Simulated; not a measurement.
# C₃N₄: consecutive steps of a trajectory

All numbers below come from an electronic-structure code, DFT PBE, scalar-relativistic, plane waves, PAW. Settings: plane waves to 420 eV, k-mesh 2×3×3 (shifted by 0.5, 0.0, 0.0 steps), Fermi–Dirac smearing 0.026 eV. The mesh is coarse. No spin polarisation.

28 atoms, starting at 1.00 times the perfect crystal's volume (space group P6_3/m); Langevin thermostat at 300 K (friction 0.02 fs⁻¹), fixed cell; 196 steps of 2 fs. The run is short and not equilibrated.

Positions in Å, velocities in 0.01 Å/fs, forces in eV/Å; dE is the potential energy from the first frame shown.

```xyz
28
Lattice="0.0000 0.0000 -4.8440 3.2238 -5.5838 0.0000 -6.4476 0.0000 0.0000" Properties=species:S:1:pos:R:3:v100:R:3:forces:R:3 pbc="T T T" time_fs=260.00 dE_eV=0.0000 T_K=256
C    -0.1636   -2.1957   -0.6005    0.4286    0.0441    0.3289   -0.2834   -1.5688    0.3019
C    -0.2018   -2.1864   -3.0309    0.5911   -0.6938   -0.1833    0.9582   -1.0843    0.4506
C    -1.1954   -4.5283   -0.5990   -0.7294   -0.6420   -0.0335   -0.2037    1.7166    0.1517
C    -1.2310   -4.5258   -2.9802    0.0493   -0.1894   -0.0890    0.1881    0.5311   -2.0647
C     1.3711   -4.2852   -0.5933   -0.1726    0.1011    0.1829   -1.5688    0.6457    0.0524
C     1.2921   -4.3071   -2.9918   -0.2553    0.1725    0.4079    0.6359    0.4689   -0.7261
C    -3.0879   -3.2221   -1.8604    0.3967    0.0181   -0.1898   -0.7071    0.0073    0.3989
C    -3.0731   -3.2684   -4.2870    0.2406   -0.1458    0.0144   -1.5155    0.0941    0.0537
C    -2.0458   -0.9595   -1.8013   -0.8690   -0.0402    0.0935   -1.0043    0.0744    0.1852
C    -2.0725   -1.0170   -4.2368   -0.1729    0.8015    1.0450   -0.0492    1.6955    0.7358
C    -4.6397   -1.1608   -1.7601   -0.2912   -0.2813    0.3734    0.7283   -1.3111   -0.6330
C    -4.6092   -1.2149   -4.1978    0.4375    0.0700    0.4485   -0.1059    0.8450   -0.5212
N    -5.3048   -1.6314   -0.5322   -0.1202    0.4076   -0.0836    0.1923    0.8099   -2.3274
N    -5.3559   -1.5374   -3.0134    0.2047   -0.3334    0.2774    0.5064    0.0356    1.2937
N    -2.3677   -3.6008   -0.6493    0.4132    0.1906   -0.2989    0.0319   -0.6335    0.4597
N    -2.4008   -3.6333   -3.1021   -0.5262   -0.3570   -0.1143    1.0124   -0.9864    2.6117
N    -2.0423   -0.1421   -0.5871   -0.2098   -0.1251    0.0408    0.1958   -0.9349   -0.2182
N    -2.0704   -0.1869   -2.9886    0.2656    0.4207    0.1601    0.4724    1.4148   -1.1812
N     2.0596   -3.8635   -1.7943    0.5684   -0.0947   -0.2279   -0.6899   -0.9854   -0.9782
N     1.9482   -3.8258   -4.2413   -0.6697   -0.1312    0.2345    2.4707   -0.3441    0.7806
N    -0.8990   -1.8515   -1.8205    0.0782    0.0143    0.8320    0.1438    1.0525    0.5649
N    -0.8618   -1.8031   -4.2302    0.1408   -0.2655    0.2198   -1.1095    0.3599   -0.3139
N    -1.2347   -5.3184   -1.7599   -0.5041    0.3989    0.2311   -0.6073   -0.8025   -1.6602
N    -1.3445   -5.3074   -4.2735    0.9001    0.5143   -0.2826    0.9597   -1.5515    2.4864
N    -0.0094   -3.6552   -0.6180   -0.0946    0.1241   -0.0635   -0.1213   -0.7984    0.3461
N    -0.0087   -3.7084   -3.0046    0.7154   -0.0859   -0.1726   -1.2878    0.5243   -0.1186
N    -3.2922   -1.7922   -1.8244   -0.8546   -0.5851   -0.3091    0.5763    0.2575    0.5194
N    -3.2683   -1.8230   -4.2097   -0.5464   -0.6965    0.5407    0.1816    0.4679   -0.6501
28
Lattice="0.0000 0.0000 -4.8440 3.2238 -5.5838 0.0000 -6.4476 0.0000 0.0000" Properties=species:S:1:pos:R:3:v100:R:3:forces:R:3 pbc="T T T" time_fs=262.00 dE_eV=0.0145 T_K=245
C    -0.1528   -2.1981   -0.5923    0.6092   -0.2712    0.4724   -0.8980   -1.4042    0.0966
C    -0.1903   -2.2008   -3.0355    0.5189   -0.7115   -0.2224    0.4860   -0.6523    1.0473
C    -1.2106   -4.5367   -0.5999   -0.7542   -0.1478   -0.0611    0.2645    2.3590    0.0390
C    -1.2313   -4.5281   -2.9838   -0.0793   -0.0258   -0.2535    0.2131    0.8193   -1.9063
C     1.3657   -4.2816   -0.5880   -0.3675    0.2494    0.3219   -1.5794    0.5293   -0.2179
C     1.2893   -4.3033   -2.9860    0.0076    0.2025    0.1531    0.9758    0.4707   -0.8858
C    -3.0815   -3.2210   -1.8628    0.2200    0.0797   -0.0497   -0.9930   -0.1914    0.4321
C    -3.0716   -3.2713   -4.2875   -0.1072   -0.1474   -0.0653   -1.6414    0.0746    0.1477
C    -2.0642   -0.9577   -1.7982   -0.9181    0.1979    0.2330   -0.4036   -0.2032    0.3760
C    -2.0757   -0.9991   -4.2158   -0.1396    0.9342    0.9985    0.1113    0.9580    0.0679
C    -4.6427   -1.1686   -1.7522   -0.0216   -0.4853    0.3928    0.5857   -1.0597   -0.9139
C    -4.6012   -1.2109   -4.1895    0.3310    0.2989    0.3645   -0.4450    0.5183   -0.7438
N    -5.3064   -1.6240   -0.5372   -0.0253    0.3285   -0.3672    0.3530    0.8574   -1.6675
N    -5.3516   -1.5439   -3.0063    0.2134   -0.3092    0.4161    0.3958    0.2020    1.0575
N    -2.3601   -3.5974   -0.6533    0.3232    0.1552   -0.0872   -0.3164   -0.5652    0.7878
N    -2.4079   -3.6431   -3.0965   -0.1636   -0.6211    0.6380    1.3312   -0.9594    2.1703
N    -2.0470   -0.1460   -0.5858   -0.2701   -0.2499    0.0998    0.0706   -0.6822    0.0509
N    -2.0637   -0.1768   -2.9865    0.3916    0.5561    0.0649    0.2199    0.8950   -0.9366
N     2.0711   -3.8678   -1.8007    0.5507   -0.3447   -0.3753   -1.0773   -1.1092   -0.4305
N     1.9387   -3.8272   -4.2366   -0.2566   -0.0036    0.2187    2.8283   -0.2482    0.5614
N    -0.8978   -1.8507   -1.8022    0.0414    0.0567    0.9500    0.0750    0.9689   -0.2441
N    -0.8608   -1.8065   -4.2241   -0.0392   -0.0668    0.4006   -1.0953    0.4027   -0.1477
N    -1.2442   -5.3105   -1.7583   -0.4387    0.3354   -0.0903   -0.4749   -1.5339   -1.8848
N    -1.3266   -5.2978   -4.2760    0.8831    0.4007    0.0595    0.7419   -2.2233    2.8551
N    -0.0101   -3.6554   -0.6183    0.0397   -0.1437    0.0323    0.0629   -0.8494    0.2880
N     0.0032   -3.7084   -3.0092    0.4379    0.0860   -0.2764   -1.8687    0.6007    0.0449
N    -3.3075   -1.8011   -1.8295   -0.6313   -0.2717   -0.1943    1.2536    0.7746    0.7138
N    -3.2804   -1.8363   -4.1991   -0.6185   -0.5795    0.5045    0.8243    1.2511   -0.7573
28
Lattice="0.0000 0.0000 -4.8440 3.2238 -5.5838 0.0000 -6.4476 0.0000 0.0000" Properties=species:S:1:pos:R:3:v100:R:3:forces:R:3 pbc="T T T" time_fs=264.00 dE_eV=-0.0394 T_K=256
C    -0.1423   -2.2079   -0.5824    0.3930   -0.6660    0.4954   -1.4738   -0.9093   -0.1858
C    -0.1805   -2.2141   -3.0381    0.4327   -0.5868   -0.0009    0.0764   -0.1964    1.5387
C    -1.2244   -4.5342   -0.6017   -0.5916    0.3833   -0.1219    0.5731    2.2121    0.0130
C    -1.2321   -4.5268   -2.9895   -0.0029    0.1561   -0.2883    0.2251    0.8022   -1.5054
C     1.3572   -4.2752   -0.5817   -0.4727    0.3657    0.2850   -1.4551    0.2224   -0.5331
C     1.2907   -4.2998   -2.9843    0.1359    0.1646    0.0224    1.0970    0.5816   -0.8936
C    -3.0786   -3.2183   -1.8619    0.0662    0.1686    0.1420   -1.0649   -0.4589    0.4378
C    -3.0773   -3.2737   -4.2879   -0.4431   -0.0926    0.0636   -1.4274    0.0558    0.5550
C    -2.0816   -0.9533   -1.7930   -0.7741    0.2147    0.2942    0.2190   -0.4445    0.4555
C    -2.0776   -0.9802   -4.1971   -0.0301    0.9019    0.8177    0.2574    0.2673   -0.5614
C    -4.6415   -1.1807   -1.7436    0.1199   -0.6883    0.4346    0.3773   -0.5988   -1.3519
C    -4.5935   -1.2038   -4.1837    0.4156    0.3821    0.2107   -0.7794    0.1613   -0.7619
N    -5.3056   -1.6157   -0.5474    0.0967    0.4925   -0.5884    0.3266    0.7248   -0.7234
N    -5.3480   -1.5495   -2.9963    0.1444   -0.2415    0.5579    0.3102    0.2560    0.6515
N    -2.3561   -3.5927   -0.6543    0.0622    0.3145    0.0155   -0.5798   -0.5509    1.0876
N    -2.4102   -3.6561   -3.0798   -0.0754   -0.6540    0.9641    1.1905   -0.6427    1.1902
N    -2.0500   -0.1507   -0.5838   -0.0363   -0.1923    0.1228   -0.0618   -0.2674    0.3381
N    -2.0537   -0.1623   -2.9863    0.5842    0.8424   -0.0155   -0.0455    0.2534   -0.6226
N     2.0797   -3.8753   -1.8093    0.2981   -0.3981   -0.4410   -1.3455   -1.0659    0.1919
N     1.9373   -3.8275   -4.2320    0.1244   -0.0266    0.2254    2.8844   -0.2316    0.2714
N    -0.8965   -1.8461   -1.7836    0.0818    0.3906    0.8607    0.0385    0.7638   -0.8661
N    -0.8619   -1.8070   -4.2167   -0.0497    0.0051    0.3454   -0.8456    0.2794   -0.0615
N    -1.2533   -5.3059   -1.7617   -0.4538    0.1099   -0.2363   -0.2824   -1.8689   -1.6734
N    -1.3088   -5.2926   -4.2687    0.8794    0.1029    0.6461    0.5304   -2.3911    2.5568
N    -0.0108   -3.6617   -0.6178   -0.0944   -0.4687    0.0211    0.2307   -0.5800    0.2786
N     0.0092   -3.7052   -3.0129    0.1523    0.2431   -0.0889   -2.0430    0.6216    0.1382
N    -3.3171   -1.8061   -1.8329   -0.2966   -0.2019   -0.1351    1.7317    1.1193    0.8506
N    -3.2911   -1.8470   -4.1895   -0.4162   -0.4487    0.4570    1.3358    1.8854   -0.8147
28
Lattice="0.0000 0.0000 -4.8440 3.2238 -5.5838 0.0000 -6.4476 0.0000 0.0000" Properties=species:S:1:pos:R:3:v100:R:3:forces:R:3 pbc="T T T" time_fs=266.00 dE_eV=-0.1390 T_K=305
C    -0.1356   -2.2223   -0.5743    0.2380   -0.7103    0.2992   -1.8690   -0.1497   -0.3211
C    -0.1699   -2.2271   -3.0352    0.5907   -0.6706    0.3037   -0.3812    0.3273    1.6772
C    -1.2368   -4.5231   -0.6041   -0.6394    0.6613   -0.1143    0.7518    1.3701    0.1228
C    -1.2321   -4.5225   -2.9958   -0.0008    0.2532   -0.3017    0.1681    0.5276   -0.9659
C     1.3423   -4.2658   -0.5775   -0.9908    0.5343    0.1213   -1.0504   -0.2345   -0.7280
C     1.2960   -4.2951   -2.9857    0.3839    0.3159   -0.1562    0.9952    0.7584   -0.7839
C    -3.0800   -3.2151   -1.8580   -0.1924    0.1267    0.2481   -0.9176   -0.7414    0.4291
C    -3.0924   -3.2759   -4.2852   -1.0208   -0.1246    0.2347   -0.8599    0.1095    0.9812
C    -2.0949   -0.9510   -1.7856   -0.5147    0.0117    0.4430    0.7117   -0.4739    0.3498
C    -2.0768   -0.9625   -4.1820    0.1187    0.8235    0.6539    0.3742   -0.2768   -1.0701
C    -4.6411   -1.1943   -1.7354   -0.0784   -0.6219    0.3484    0.3169   -0.0075   -1.8831
C    -4.5864   -1.1948   -4.1808    0.2762    0.4987    0.0994   -0.9755   -0.1687   -0.5972
N    -5.3018   -1.6064   -0.5572    0.2621    0.4126   -0.3282   -0.0455    0.3497    0.1867
N    -5.3435   -1.5534   -2.9874    0.2909   -0.1563    0.3140    0.1453    0.1419    0.3343
N    -2.3552   -3.5895   -0.6508    0.0068    0.0145    0.3471   -0.8514   -0.5099    1.2832
N    -2.4092   -3.6684   -3.0580    0.1486   -0.5416    1.1490    0.7542   -0.1970    0.1095
N    -2.0511   -0.1552   -0.5833   -0.0919   -0.2201   -0.0472   -0.1839    0.1935    0.6796
N    -2.0406   -0.1439   -2.9875    0.7115    0.9418   -0.0857   -0.3087   -0.5494   -0.2866
N     2.0850   -3.8841   -1.8183    0.2118   -0.4695   -0.4115   -1.5350   -0.8740    0.7809
N     1.9451   -3.8284   -4.2271    0.6226   -0.0668    0.2387    2.5110   -0.2990   -0.1340
N    -0.8951   -1.8381   -1.7682    0.0668    0.3897    0.6587    0.0982    0.4564   -1.2036
N    -0.8651   -1.8077   -4.2080   -0.2483   -0.0893    0.5218   -0.4449    0.0784   -0.0651
N    -1.2632   -5.3046   -1.7689   -0.5201    0.0184   -0.4433   -0.0492   -1.7926   -1.1264
N    -1.2923   -5.2957   -4.2524    0.7592   -0.3795    0.9245    0.3515   -1.9197    1.6665
N    -0.0128   -3.6722   -0.6161   -0.0981   -0.5501    0.1430    0.3542   -0.1108    0.2946
N     0.0076   -3.6974   -3.0147   -0.2885    0.5186   -0.0929   -1.7004    0.4782    0.1728
N    -3.3222   -1.8080   -1.8342   -0.1892    0.0217    0.0082    2.0368    1.2740    0.9315
N    -3.2974   -1.8520   -4.1812   -0.2044   -0.0269    0.3748    1.6039    2.2399   -0.8347
28
Lattice="0.0000 0.0000 -4.8440 3.2238 -5.5838 0.0000 -6.4476 0.0000 0.0000" Properties=species:S:1:pos:R:3:v100:R:3:forces:R:3 pbc="T T T" time_fs=268.00 dE_eV=-0.1951 T_K=310
C    -0.1327   -2.2367   -0.5695    0.0393   -0.6582    0.1906   -2.0999    0.6877   -0.2212
C    -0.1615   -2.2410   -3.0262    0.2161   -0.6687    0.5763   -0.7732    0.9880    1.4847
C    -1.2471   -4.5095   -0.6056   -0.3904    0.6118   -0.0267    0.8049    0.2826    0.2181
C    -1.2318   -4.5171   -3.0034    0.0240    0.2584   -0.3964    0.0782    0.1296   -0.3138
C     1.3197   -4.2551   -0.5752   -1.2039    0.4959    0.1054   -0.2830   -0.7496   -0.8042
C     1.3043   -4.2857   -2.9904    0.4381    0.6221   -0.3005    0.7830    0.7796   -0.5872
C    -3.0858   -3.2131   -1.8522   -0.3643    0.0549    0.3376   -0.6051   -0.9497    0.4876
C    -3.1113   -3.2778   -4.2789   -0.8106   -0.0458    0.4240   -0.0995    0.3119    1.2361
C    -2.1014   -0.9509   -1.7776   -0.1215    0.0088    0.3414    0.9714   -0.3540    0.1459
C    -2.0734   -0.9463   -4.1717    0.2173    0.7645    0.3467    0.3907   -0.7000   -1.3870
C    -4.6416   -1.2061   -1.7304    0.0346   -0.5100    0.1065    0.4226    0.5692   -2.3465
C    -4.5834   -1.1857   -4.1805    0.0256    0.3787   -0.0464   -0.9381   -0.4977   -0.3193
N    -5.2963   -1.5979   -0.5644    0.2438    0.4057   -0.3486   -0.6038   -0.0990    0.8869
N    -5.3373   -1.5579   -2.9816    0.3122   -0.3161    0.2495   -0.1564   -0.1038    0.1917
N    -2.3578   -3.5914   -0.6421   -0.2883   -0.2000    0.5199   -1.1057   -0.3754    1.3022
N    -2.4059   -3.6784   -3.0346    0.1375   -0.4297    1.1221    0.1513    0.2843   -0.8417
N    -2.0540   -0.1584   -0.5840   -0.2004   -0.0743    0.0019   -0.2447    0.6354    1.0163
N    -2.0274   -0.1256   -2.9908    0.5921    0.8413   -0.2265   -0.5145   -1.2185    0.0147
N     2.0877   -3.8955   -1.8241    0.0543   -0.6478   -0.1517   -1.6666   -0.5603    1.1597
N     1.9600   -3.8287   -4.2245    0.8188    0.0250   -0.0045    1.7163   -0.4823   -0.4488
N    -0.8929   -1.8293   -1.7556    0.1530    0.4630    0.5911    0.1866    0.1406   -1.3361
N    -0.8697   -1.8097   -4.1974   -0.1813   -0.1236    0.5335   -0.0552   -0.0949   -0.2070
N    -1.2751   -5.3060   -1.7789   -0.6477   -0.1304   -0.5129    0.2121   -1.4418   -0.4084
N    -1.2767   -5.3049   -4.2304    0.7842   -0.4781    1.1951    0.1933   -1.0872    0.5050
N    -0.0151   -3.6823   -0.6118   -0.1362   -0.4306    0.2906    0.3282    0.3414    0.2620
N     0.0007   -3.6859   -3.0163   -0.3601    0.6130   -0.0626   -1.0414    0.1278    0.2072
N    -3.3239   -1.8061   -1.8318    0.0323    0.1609    0.2316    2.2199    1.1610    0.9197
N    -3.3010   -1.8506   -4.1749   -0.1461    0.1671    0.2523    1.7286    2.2749   -0.8166
```

Task: What is the next frame? The thermostat's random kicks make it one of many possible.

Result:
```xyz
28
Lattice="0.0000 0.0000 -4.8440 3.2238 -5.5838 0.0000 -6.4476 0.0000 0.0000" Properties=species:S:1:pos:R:3:v100:R:3:forces:R:3 pbc="T T T" time_fs=270.00 dE_eV=-0.1894 T_K=307
C    -0.1349   -2.2514   -0.5644   -0.2561   -0.7517    0.3281   -2.1014    1.5419   -0.0864
C    -0.1597   -2.2514   -3.0108   -0.0535   -0.3168    0.9304   -1.0009    1.6475    1.0531
C    -1.2549   -4.4973   -0.6069   -0.3911    0.5319   -0.0898    0.7136   -0.7037    0.3055
C    -1.2317   -4.5126   -3.0099   -0.0108    0.1634   -0.2081    0.0451   -0.2511    0.2846
C     1.2949   -4.2462   -0.5746   -1.1923    0.3555   -0.0501    0.6942   -1.2040   -0.7918
C     1.3142   -4.2704   -2.9986    0.5221    0.8880   -0.4957    0.5261    0.5037   -0.2819
C    -3.0928   -3.2122   -1.8479   -0.3150    0.0288    0.1097   -0.3174   -1.0857    0.7101
C    -3.1274   -3.2778   -4.2679   -0.7327    0.0705    0.6634    0.6460    0.6073    1.1648
C    -2.1027   -0.9517   -1.7706   -0.0026   -0.0694    0.3406    1.0493   -0.1081   -0.0012
C    -2.0691   -0.9337   -4.1676    0.2082    0.4764    0.0689    0.2944   -0.9023   -1.4016
C    -4.6395   -1.2140   -1.7335    0.1755   -0.2535   -0.4199    0.4736    0.9493   -2.4264
C    -4.5856   -1.1797   -4.1805   -0.2288    0.2079    0.0565   -0.7299   -0.7492   -0.1201
N    -5.2925   -1.5893   -0.5701    0.1043    0.4277   -0.1878   -1.1118   -0.4957    1.3241
N    -5.3315   -1.5649   -2.9791    0.2467   -0.3956    0.0015   -0.4164   -0.3429    0.1670
N    -2.3655   -3.5947   -0.6312   -0.4760   -0.1262    0.5637   -1.0848   -0.3472    1.1775
N    -2.4020   -3.6862   -3.0147    0.2104   -0.3197    0.8249   -0.4529    0.7142   -1.4845
N    -2.0596   -0.1565   -0.5817   -0.3586    0.2783    0.2374   -0.2359    0.8160    1.1250
N    -2.0166   -0.1107   -2.9930    0.4821    0.6242    0.0171   -0.6354   -1.5727    0.1222
N     2.0872   -3.9083   -1.8253   -0.1045   -0.6001    0.0403   -1.6383   -0.1391    1.2216
N     1.9779   -3.8267   -4.2254    0.8979    0.1603   -0.0904    0.6857   -0.7465   -0.5199
N    -0.8922   -1.8216   -1.7456   -0.0681    0.2910    0.4091    0.2845   -0.1390   -1.2970
N    -0.8755   -1.8108   -4.1864   -0.3731    0.0051    0.5547    0.2613   -0.2417   -0.3866
N    -1.2864   -5.3119   -1.7909   -0.4736   -0.4189   -0.6293    0.4491   -0.8434    0.3263
N    -1.2601   -5.3144   -4.2056    0.8656   -0.4222    1.2016    0.0159   -0.3093   -0.6936
N    -0.0175   -3.6911   -0.6063   -0.1164   -0.4138    0.2558    0.0873    0.7414    0.1873
N    -0.0077   -3.6717   -3.0184   -0.4349    0.7679   -0.1382   -0.3963   -0.3555    0.2696
N    -3.3203   -1.8019   -1.8251    0.3185    0.2461    0.4327    2.1880    0.9058    0.7639
N    -3.3017   -1.8447   -4.1723    0.0810    0.4100    0.0181    1.7075    2.1102   -0.7116
```

Cost: 1 run of about 44 core-minutes (earlier runs that led there not counted), on Arm Neoverse V1 (shared hosts).